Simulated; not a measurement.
## Notes on ZrRe$_{2}$

```
Zr Re
1.0
     5.30427    0.00000    0.00000
    -2.65213    4.59363    0.00000
     0.00000    0.00000    8.66367
Zr Re
4 8
Direct
  0.33330 0.66670 0.05800
  0.66660 0.33330 0.55800
  0.33330 0.66670 0.44200
  0.66670 0.33340 0.94200
  0.83300 0.66600 0.25000
  0.16700 0.83300 0.75000
  0.33400 0.16700 0.25000
  0.16700 0.33400 0.75000
  0.83300 0.16700 0.25000
  0.66600 0.83300 0.75000
  0.00000 0.00000 0.00000
  0.00000 0.00000 0.50000
```

Method: PBE, no spin polarisation; PAW, plane waves to 420 eV, 7×7×4 Γ-centred mesh, fermi-dirac occupations (width 0.1 eV), atoms fixed.

Problem. What does the stress say?

Solution. The pressure is 0.1 GPa (compression positive), so with the atoms held at these fractions the cell is close to zero pressure; the forces are large, so a full relaxation may end otherwise. The principal stresses -0.5, -0.5, 1.2 GPa differ, so its shape would change too.

Problem. Which element gives electrons and which takes them?

Solution. Bader charges in e: Zr +1.51, Re -0.75. In the mean Zr gives up most and Re takes most.

Problem. Which atom feels the largest force, and which way?

Solution. The largest is on Re7 (and as large on other atoms): 1.33 eV/Å, components (1.15, 0.66, 0.00). It makes 30° with the line to a nearest neighbour, Re9 at 2.65 Å, pointing towards it.

Problem. Is there a gap?

Solution. It is a metal, with about 12 states/eV a cell as the mean within 0.25 eV of the Fermi level, mostly Re d (63 %) and Zr d (30 %).

Origin: a database entry at a rescaled volume.

The run behind this (12 atoms in its input) took 4.9 min on one thread (processor not recorded). The program was a development build.
